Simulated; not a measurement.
## Gd2CuO4

Method: PBE, scalar-relativistic; collinear spin; PAW, 420 eV, 10×10×10 k-mesh, Gaussian smearing of 0.05 eV. The datasets are the program's generated set soft_2.

```xyz
7
Lattice="-1.9540 1.9540 5.9868 1.9540 -1.9540 5.9868 1.9540 1.9540 -5.9868" Properties=species:S:1:pos:R:3 pbc="T T T"
Gd    0.0000    0.0000    4.1785
Gd    0.0000    0.0000    7.7951
Cu    0.0000    0.0000    0.0000
O     0.0000    1.9540    2.9934
O     1.9540    0.0000    2.9934
O     0.0000    1.9540    0.0000
O     1.9540    0.0000    0.0000
```

The chain of runs began from a cell as deposited in COD, expanded in volume.

Magnetic state: antiferromagnetic, site spin moments Gd 6.78, -6.78 μB.

**Question.** Which orbitals carry the states at the Fermi level, and how many states are there?

**Answer.** Within 0.1 eV of it: Cu 3d 49 %, O 2p 41 % (shares among the projected shells). The density of states at the Fermi level is about 0.74 states/eV per cell, averaged over 0.3 eV.

Density of states (tetrahedra, averaged over 0.4 eV; states/eV per cell of 7 atoms; energy in eV from the Fermi level; projections on Löwdin-orthogonalised atomic orbitals, summed over sites):

```tsv
E	total	O 2p	Gd 4f up	Gd 4f down	Cu 3d up	Cu 3d down
-6.85	0.0	0.0	0.0	0.0	0.0	0.0
-6.45	0.5	0.3	0.0	0.0	0.0	0.0
-6.05	0.9	0.6	0.0	0.0	0.1	0.1
-5.65	1.7	1.0	0.0	0.0	0.2	0.2
-5.25	1.8	1.1	0.0	0.0	0.3	0.3
-4.85	2.8	1.7	0.0	0.0	0.4	0.4
-4.45	4.5	3.0	0.0	0.0	0.4	0.4
-4.05	5.3	3.0	0.0	0.0	0.7	0.7
-3.65	5.3	3.1	0.1	0.1	0.6	0.6
-3.25	9.9	6.0	0.6	0.6	0.5	0.5
-2.85	10.7	3.8	2.4	2.4	0.6	0.6
-2.45	26.8	3.3	9.9	9.9	1.5	1.5
-2.05	14.0	3.2	2.7	2.7	2.2	2.2
-1.65	10.2	4.8	1.1	1.1	1.3	1.3
-1.25	9.8	5.8	0.6	0.6	1.1	1.1
-0.85	9.1	6.0	0.4	0.4	1.0	1.0
-0.45	3.5	1.9	0.1	0.1	0.6	0.6
-0.05	0.8	0.3	0.0	0.0	0.2	0.2
0.35	0.6	0.3	0.0	0.0	0.1	0.1
0.75	0.5	0.2	0.0	0.0	0.1	0.1
1.15	0.4	0.2	0.0	0.0	0.1	0.1
1.55	0.4	0.2	0.0	0.0	0.1	0.1
1.95	0.3	0.2	0.0	0.0	0.1	0.1
2.35	0.3	0.0	0.1	0.1	0.0	0.0
2.75	18.4	0.2	8.7	8.7	0.0	0.0
3.15	16.4	0.4	7.8	7.8	0.0	0.0
3.55	1.0	0.1	0.2	0.2	0.0	0.0
3.95	1.4	0.2	0.1	0.1	0.0	0.0
4.35	1.9	0.3	0.1	0.1	0.0	0.0
4.75	3.4	0.6	0.0	0.0	0.0	0.0
5.15	3.4	0.5	0.0	0.0	0.0	0.0
5.55	3.5	0.4	0.0	0.0	0.0	0.0
5.95	3.8	0.3	0.0	0.0	0.0	0.0
```

Without a U the 4f levels of Gd lie too near the Fermi level, so their share of the states there, and what hangs on it, is overstated. These numbers lack spin–orbit coupling. The run wasn't fully tested for a lower electronic state. Site moments are of spin, integrated over atomic spheres.

Timing: the run behind this (7 atoms in its input, 2 SCF iterations) took 3.3 min of wall time on 4 threads of Arm Neoverse V1, with a peak memory of 2.2 GiB. Launch command: `dft run input.yaml --threads 4 --pin off --max-ram 8192MiB --backend cpu --events-out ev --progress --plain --runs-dir out`. The host was shared, so the time is rough. The program was a development build.
